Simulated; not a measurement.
# TePd (P6_3/mmc): notebook, part 2 of 2

The steps go on from the part before.

## Step 3: Relaxation of cell and atoms, BLYP+D4

input.yaml reads:

```yaml
crystal:
  lattice:
    - [4.1521, 0.0, 0.0]
    - [-2.07605, 3.5958240791, 0.0]
    - [0.0, 0.0, 5.6719]
  atoms:
    - { symbol: Te, position: [0.6666666667, 0.3333333333, 0.75] }
    - { symbol: Te, position: [0.3333333333, 0.6666666667, 0.25] }
    - { symbol: Pd, position: [0.0, 0.0, 0.5] }
    - { symbol: Pd, position: [0.0, 0.0, 0.0] }
hamiltonian:
  xc: blyp
  pseudopotentials: { kind: paw }
  dispersion: d4
kpoints:
  mp_grid: { grid: [7, 7, 5] }
scf:
  occupations: { method: fermi_dirac, width: 0.05 }
output:
  forces: true
  stress: true
relax:
  f_tol: 0.01
  max_steps: 40
  cell: { stress_tol: 0.05 }
```

Potentials or basis: built-in PAW.

Launch:

```
$ dft run input.yaml --threads 2 --pin off --max-ram 5632MiB --backend cpu --events-out ev --progress --plain --runs-dir out
```

Log:

```text
Warning: RAYON_NUM_THREADS=2 ignored (pool sized by the plan → 2); use --threads N
Engine: dft, x86_64-unknown-linux-gnu
Pseudopotentials: kind: paw
Pseudopotential: Te, paw, valence charge 16, recommended cutoff 420 eV (normal), Te.paw
Pseudopotential: Pd, paw, valence charge 18, recommended cutoff 420 eV (normal), Pd.paw
Functional definition: BLYP
  parameter beta = 0.0042
  parameter a = 0.04918
  parameter b = 0.132
  parameter c = 0.2533
  parameter d = 0.349
  exchange = b88_x(beta = beta)
  correlation = lyp_c(a = a, b = b, c = c, d = d)
Crystal: 4 atoms, lattice volume = 84.683 Å³
Basis set: ecut = 420 eV, 1645 PW (Γ), exchange–correlation on 60×60×80 points (8 copies of the dense FFT grid, shifted against one another)
Bands: 41, of which v1, the nominal top of the filled ones, is band 34 counted from 1 (33 counted from 0)
Symmetry: 24 space group operations
Space group: P63/mmc (ITA 194), of the structure as read, at distance tolerance 4.4e-5 Å
k-points: 24 of 245
Non-local potential: Te, projectors of the file, l = 0: 2, l = 1: 2, l = 2: 2, l = 3: 2
Non-local potential: Pd, projectors of the file, l = 0: 2, l = 1: 2, l = 2: 2, l = 3: 1
PAW form: soft (Blöchl's): semilocal exchange-correlation on the pseudo side does not see the compensation charge
PAW frozen core: Te, regenerated for the run's functional, and the local potential with it (the file was generated under x = pbe(κ = 0.804, μ = 0.2195149727645171), c = pbe(β = 0.06672455060314922))
PAW frozen core: Pd, regenerated for the run's functional, and the local potential with it (the file was generated under x = pbe(κ = 0.804, μ = 0.2195149727645171), c = pbe(β = 0.06672455060314922))
PAW one-centre angular grid: Te, 590 points (default); XC on 64 Gauss nodes
PAW one-centre angular grid: Pd, 590 points (default); XC on 64 Gauss nodes
Initial density: superposition of atomic densities (neutral atoms: chi_scale 0, normalization atom), corrected by the library's trained network
Initial wavefunctions: pseudopotential atomic-orbital guess
Functional: x = b88, c = lyp
SCF iter   1: F=—  HF=-27974.470583 eV  |F-HF|=—  |Δ(HF+E_count)|=         —  Δρ=7.01e-3  dr2=4.06e-2  ethr=1.77e-3  ⟨swp⟩=6.4  Hψ=3947  notcnv=0  defer=5
preconditioner: auto → LDOS  [insulator: Δε(μ)=0.154 eV  Ē_g=8.814 eV  σ=0.050 eV  W_gap=0.65  n_scr=22 (ndim 8)  ℏωp=22.8 eV  f_vac=0.021  D(μ)=2.01/eV (n_scr^D=20)  ε∞_Penn≈7.7  β→1.0]
SCF iter   2: F=—  HF=-27974.461686 eV  |F-HF|=—  |Δ(HF+E_count)|=   8.90e-3  Δρ=4.00e-3  dr2=1.11e-2  ethr=5.97e-5  ⟨swp⟩=2.0  Hψ=1698  notcnv=0  defer=27
SCF iter   3: F=—  HF=-27974.460022 eV  |F-HF|=—  |Δ(HF+E_count)|=   1.66e-3  Δρ=1.62e-3  dr2=1.85e-3  ethr=1.63e-5  ⟨swp⟩=2.3  Hψ=1865  notcnv=0  defer=27
SCF iter   4: F=—  HF=-27974.459570 eV  |F-HF|=—  |Δ(HF+E_count)|=   4.52e-4  Δρ=4.69e-4  dr2=1.66e-4  ethr=2.71e-6  ⟨swp⟩=2.3  Hψ=1448  notcnv=0  defer=27
[... 52 lines left out ...]
SCF iter   6: F=-27974.504041 eV  HF=-27974.504041 eV  |F-HF|=3.64e-12  |Δ(HF+E_count)|=  1.60e-10  Δρ=2.69e-8  dr2=6.15e-13  ethr=1.00e-12  ⟨swp⟩=5.0  Hψ=3389  notcnv=0
SCF 5 converged in 6 iterations: F = -27974.504041 eV  dr2 = 6.15e-13
relax step   5: F+E_penalty+E_count = -27974.50404073 eV  Δ(F+E_penalty+E_count) = -9.002e-4 eV  max|allowed force component| = 2.313e-18 eV/Å  Δτ_max = 0.0000 Å  P = -0.018 GPa  Ω = 88.073 Å³  stress off target by 3.46e-2 GPa  SCF on the basis re-selected at this cell (its energy is not comparable with the rows above)  (6 SCF iters)
basis re-selected at this cell: Δ(F+E_penalty+E_count) = -9.002e-4 eV, ΔP = -0.009 GPa vs the last step (what re-selecting the basis moved, of the pressure what is left beyond the Pulay correction that the steps carried, after the strain that the cell walked since its last selection, with what the two solves' SCF thresholds leave and, on support functions, any second-order correction that the steps lacked; it is no measure of the basis error at this ecutwfc). This SCF's stress stands 3.46e-2 GPa from its target on what of the cell is left free (relax.cell.stress_tol is 5.00e-2 GPa) and its largest allowed force component is 2.31e-18 eV/Å (relax.f_tol is 1.00e-2 eV/Å): within both
SCF converged after 6 iterations
Free energy (F): -27974.504041 eV
Harris-Foulkes:  -27974.504041 eV  (|F-HF|=3.64e-12)
Internal energy: -27974.486180 eV  (E = F + TS)
E sigma→0 (E₀):  -27974.495110 eV
Entropy (-TS):   -0.017861 eV (-4.465 meV/atom)
Fermi energy:    14.635416 eV
--- Per-component energies (eV) ---
  E_band       = -832.690717
  E_kinetic    = 1395.924690
  E_local      = -6699.399056  (includes V_loc(G=0)·N_el)
  E_nonlocal   = -191.426590
  E_hartree    = 3347.324465
  E_xc         = -578.094127
  E_vxc        = -620.468504  (∫ρ·V_xc dr)
  E_paw        = -16900.362701  (= ΣΔE_a)
  E_vpaw       = -1411.970187  (= ΣTr[D̂ρ^β])
  E_aug_tail   = -0.000020  (compensation charges beyond the density's cutoff)
  E_ewald      = -8344.598580
  E_disp       = -3.972724  (pairwise vdW)
  E_core_change = 0.118462  (= ΣΔE_core)
  E_smearing   = -0.017861  (= −TS)
  E_closure    = 0.000000  (closes the sum)
  Σ components = -27974.504041   (vs F -27974.504041, Δ=0.00e0)
--- Forces (eV/Å), atoms counted from 1 ---
  atom   1  Te     0.00000000    -0.00000000     0.00000000
  atom   2  Te    -0.00000000     0.00000000    -0.00000000
  atom   3  Pd    -0.00000000     0.00000000    -0.00000000
  atom   4  Pd     0.00000000     0.00000000     0.00000000
  max |Σ_I F_I| component: 5.78e-19 eV/Å
--- Stress (GPa, compression-positive) ---
       -0.034574      -0.000000      -0.000000
       -0.000000      -0.034574      -0.000000
       -0.000000      -0.000000       0.015728
  P = ⅓ Tr σ = -0.0178 GPa (-0.178 kbar)
--- Relaxed structure (4 steps of the walk, 3 accepted, 1 SCFs on fresh bases) ---
  F+E_penalty+E_count = -27974.50404073 eV   max|allowed force component| = 2.313e-18 eV/Å   (the final SCF, on the basis selected at the relaxed cell)
  cell:  # Å, volume = 88.0728 Å³
    - [4.191532965648416, 0.0, 8.498001481456493e-34]
    - [-2.095766482824208, 3.629974029051455, -4.249000740728246e-34]
    - [9.535585571623759e-34, 0.0, 5.788493528144813]
  atoms:
    - { symbol: Te, position: [0.6666666666666666, 0.3333333333333332, 0.75] }
    - { symbol: Te, position: [0.3333333333333332, 0.6666666666666665, 0.25] }
    - { symbol: Pd, position: [-3.156628336158697e-35, 5.458012753051141e-35, 0.5] }
    - { symbol: Pd, position: [-2.8743252124910253e-35, 5.322020101801185e-35, 5.3055687478711825e-37] }
```

Run time: 3.7 s. Hardware: 2 threads of AMD EPYC 9R45 (Zen 5), shared host; peak memory 0.48 GiB.

What came out:

* Free energy: -27974.5040 eV
* Relaxed volume: 22.02 Å³/atom
* Relaxed cell: a = 4.192 Å, b = 4.192 Å, c = 5.788 Å, α = 90.00°, β = 90.00°, γ = 120.00°
* Space group after relaxing (to 0.05 Å): P6_3/mmc (No. 194)
* Energy gained by relaxing: 11.1 meV/atom
* Ionic steps: 4
* Pressure after relaxing: 0.0 GPa

Step by step:
| step | energy change (eV) | largest force (eV/Å) | volume (Å³) |
| --- | --- | --- | --- |
| 1 | 0.0000 | 0.0000 | 84.68 |
| 2 | -0.0434 | 0.0000 | 88.16 |
| 3 | -0.0436 | 0.0000 | 88.07 |
| 4 | -0.0445 | 0.0000 | 88.07 |

Final structure:
```cif
data_structure
_symmetry_space_group_name_H-M 'P 1'
_symmetry_Int_Tables_number 1
_cell_length_a 4.1915
_cell_length_b 4.1915
_cell_length_c 5.7885
_cell_angle_alpha 90.000
_cell_angle_beta 90.000
_cell_angle_gamma 120.000
_cell_volume 88.07
loop_
_atom_site_label
_atom_site_type_symbol
_atom_site_fract_x
_atom_site_fract_y
_atom_site_fract_z
_atom_site_occupancy
Te1 Te 0.66667 0.33333 0.75000 1
Te2 Te 0.33333 0.66667 0.25000 1
Pd1 Pd 0.00000 0.00000 0.50000 1
Pd2 Pd 0.00000 0.00000 0.00000 1
```

Caveat: the plane-wave basis is chosen anew once the cell has moved, so the energies of steps on either side of that aren't comparable; the PAW data sets come from PBE, with cores solved anew for the run's functional, which leaves a small shift of forces and pressure. Zero-point motion and thermal expansion aren't in these numbers.

## Step 4: Single point, PBE

Edit input.yaml of step 3 so:

```diff
@@ -11,5 +11,4 @@
 hamiltonian:
-  xc: blyp
+  xc: pbe
   pseudopotentials: { kind: paw }
-  dispersion: d4
 kpoints:
@@ -17,3 +16,3 @@
 scf:
-  occupations: { method: fermi_dirac, width: 0.05 }
+  occupations: { method: gaussian, width: 0.029 }
 output:
@@ -21,5 +20,2 @@
   stress: true
-relax:
-  f_tol: 0.01
-  max_steps: 40
-  cell: { stress_tol: 0.05 }
+  eigenvalues: true
```

Launch:

```
$ dft run input.yaml --threads 2 --pin off --max-ram 5632MiB --backend cpu --events-out ev --progress --plain --runs-dir out
```

Wall time 0.72 s (2 threads of AMD EPYC 9R45 (Zen 5), shared host); peak memory 0.45 GiB.

It converged, with:

- Free energy: -27906.9695 eV
- Pressure: 4.7 GPa
- Band gap on the k mesh: none (metal or under the smearing width)

Stress tensor (GPa, compression positive):
```
4.77 0.00 0.00
0.00 4.77 0.00
0.00 0.00 4.45
```

Levels at points of the mesh, in eV from the Fermi level:
```tsv
k point	band 30	band 31	band 32	band 33	band 34	band 35	band 36	band 37	band 38	band 39
(0.00, 0.00, 0.00)	-2.29	-1.19	-1.19	-0.40	0.39	1.68	1.68	2.28	3.27	5.13
```

The run has no spin-orbit coupling, so splittings on Te are missing.

## Step 5: Single point, PBE

Edit input.yaml of step 4 so:

```diff
@@ -16,3 +16,3 @@
 scf:
-  occupations: { method: gaussian, width: 0.029 }
+  occupations: { method: gaussian, width: 0.03 }
 output:
```

Launch:

```
$ dft run input.yaml --threads 2 --pin off --max-ram 5632MiB --backend cpu --events-out ev --progress --plain --runs-dir out
```

Wall time 0.71 s (2 threads of AMD EPYC 9R45 (Zen 5), shared host); peak memory 0.46 GiB.

It converged, with:

```yaml
Free_energy: -27906.9695 eV
Pressure: 4.7 GPa
Band_gap_on_the_k_mesh: none (metal or under the smearing width)
```

Stress tensor (GPa, compression positive):
```
4.77 0.00 0.00
0.00 4.77 0.00
0.00 0.00 4.45
```

Levels at points of the mesh, in eV from the Fermi level:
```csv
k point,band 31,band 32,band 33,band 34,band 35,band 36,band 37,band 38
"(0.00, 0.00, 0.00)",-1.19,-1.19,-0.40,0.39,1.68,1.68,2.28,3.27
```

## Step 6: Overview

| task | level | cell | smearing | gap on the mesh (eV) | pressure (GPa) | relaxed volume (Å³/atom) |
| --- | --- | --- | --- | --- | --- | --- |
| relaxation of cell and atoms | BLYP+D3(BJ) | relaxed | fermi-dirac 0.05 eV | none | 0.0 | 21.47 |
| relaxation of cell and atoms | BLYP+D4 | relaxed | fermi-dirac 0.05 eV | - | 0.0 | 22.02 |
| single point | PBE | as given | gaussian 0.029 eV | none | 4.7 | - |
| single point | PBE | as given | gaussian 0.03 eV | none | 4.7 | - |

Alike in all rows: potentials or basis built-in PAW; no spin polarisation; k mesh 7 × 7 × 5; cutoff (eV) 420.

Caveats: the plane-wave basis is chosen anew once the cell has moved, so the energies of steps on either side of that aren't comparable (some runs); the PAW data sets come from PBE, with cores solved anew for the run's functional, which leaves a small shift of forces and pressure (some runs); pairwise dispersion overbinds metals, which lowers pressure and volume (some runs).

Total energies depend on the potentials used, so only differences within one code and one set of settings carry meaning.
